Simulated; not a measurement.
**Relaxing Cu₈SO₃**

These are results of DFT PBE+U, scalar-relativistic, plane waves, PAW, not measurements. Run with 420 eV cutoff, 6×6×6 k-mesh, Gaussian smearing of 0.02 eV, no spin polarisation, U_eff Cu 4.0 eV on d shells.

What was changed: 1 of 4 O sites taken by S, cell and atoms relaxed.

Command:

```bash
dft run input.yaml --threads 2 --pin off --max-ram 5120MiB --backend cpu --events-out ev --progress --plain --runs-dir out
```

Input:

```yaml
crystal:
  lattice:
    - [-4.4967166936, 4.4967166936, 0.0]
    - [0.0, 4.4967166936, -4.4967166936]
    - [-4.4967166936, 0.0, -4.4967166936]
  atoms:
    - { symbol: Cu, position: [0.625, 0.625, 0.125] }
    - { symbol: Cu, position: [0.125, 0.125, 0.625] }
    - { symbol: Cu, position: [0.125, 0.625, 0.625] }
    - { symbol: Cu, position: [0.625, 0.125, 0.125] }
    - { symbol: Cu, position: [0.625, 0.125, 0.625] }
    - { symbol: Cu, position: [0.125, 0.625, 0.125] }
    - { symbol: Cu, position: [0.625, 0.625, 0.625] }
    - { symbol: Cu, position: [0.125, 0.125, 0.125] }
    - { symbol: S, position: [0.5, 0.5, 0.5] }
    - { symbol: O, position: [0.0, 0.0, 1.0] }
    - { symbol: O, position: [0.75, 0.75, 0.75] }
    - { symbol: O, position: [0.25, 0.25, 0.25] }
basis:
  ecutwfc: 420
kpoints:
  mp_grid: { grid: [6, 6, 6] }
hamiltonian:
  xc: pbe
  hubbard: { sites: [{ species: Cu, l: d, u_eff: 4.0 }] }
scf:
  occupations: { method: gaussian, width: 0.02 }
output:
  forces: true
  stress: true
  eigenvalues: true
relax:
  adjacent_minimum: "off"
  f_tol: 0.015
  max_steps: 60
  cell: { stress_tol: 0.15 }
```

F is the free energy. Steps run on the plane waves of an earlier cell, but the last one, and at times one on the way, on a freshly chosen basis, so a repeated geometry can differ a little in energy.

Steps:

| step | F − F(1) (eV) | largest force component (eV/Å) | V (Å³/atom) | P (GPa) |
| --- | --- | --- | --- | --- |
| 1 | 0.0000 | 2.155 | 15.154 | 2.08 |
| 2 | -0.7500 | 0.824 | 15.348 | -0.47 |
| 3 | -0.8881 | 0.102 | 15.346 | -0.62 |
| 4 | -0.8951 | 0.011 | 15.230 | 0.07 |
| 5 | -0.8968 | 0.011 | 15.230 | 0.07 |

Relaxed structure:

```yaml
crystal:
  lattice:
    - [-4.50422, 4.50422, 0.00000]
    - [0.00000, 4.50422, -4.50422]
    - [-4.50422, 0.00000, -4.50422]
  atoms:
    - { symbol: Cu, position: [0.63282, 0.63282, 0.10153] }
    - { symbol: Cu, position: [0.12504, 0.12504, 0.62489] }
    - { symbol: Cu, position: [0.10153, 0.63282, 0.63282] }
    - { symbol: Cu, position: [0.62489, 0.12504, 0.12504] }
    - { symbol: Cu, position: [0.63282, 0.10153, 0.63282] }
    - { symbol: Cu, position: [0.12504, 0.62489, 0.12504] }
    - { symbol: Cu, position: [0.63282, 0.63282, 0.63282] }
    - { symbol: Cu, position: [0.12504, 0.12504, 0.12504] }
    - { symbol: S, position: [0.50000, 0.50000, 0.50000] }
    - { symbol: O, position: [0.00000, 0.00000, 0.00000] }
    - { symbol: O, position: [0.75000, 0.75000, 0.75000] }
    - { symbol: O, position: [0.25000, 0.25000, 0.25000] }
```

The structure is cubic, space group F-43m (No. 216). Conventional cell: a = 9.008 Å, b = 9.008 Å, c = 9.008 Å, α = 90.00°, β = 90.00°, γ = 90.00°. Cu (site symmetry 3m) is surrounded by 1 O at 1.83 Å and 1 S at 2.07 Å. Around Cu (site symmetry 3m) lie 2 O at 1.95 Å. Around S (site symmetry -43m) lie 4 Cu at 2.07 Å. O (site symmetry -43m) has 4 Cu at 1.95 Å as nearest neighbours. O (site symmetry -43m) has 4 Cu at 1.83 Å as nearest neighbours. O (site symmetry -43m) has 4 Cu at 1.95 Å as nearest neighbours.

The run converged. The run took 77 s on 2 threads of Intel(R) Xeon(R) Platinum 8375C CPU @ 2.90GHz (Ice Lake), with other jobs on the host, peak memory 0.8 GiB.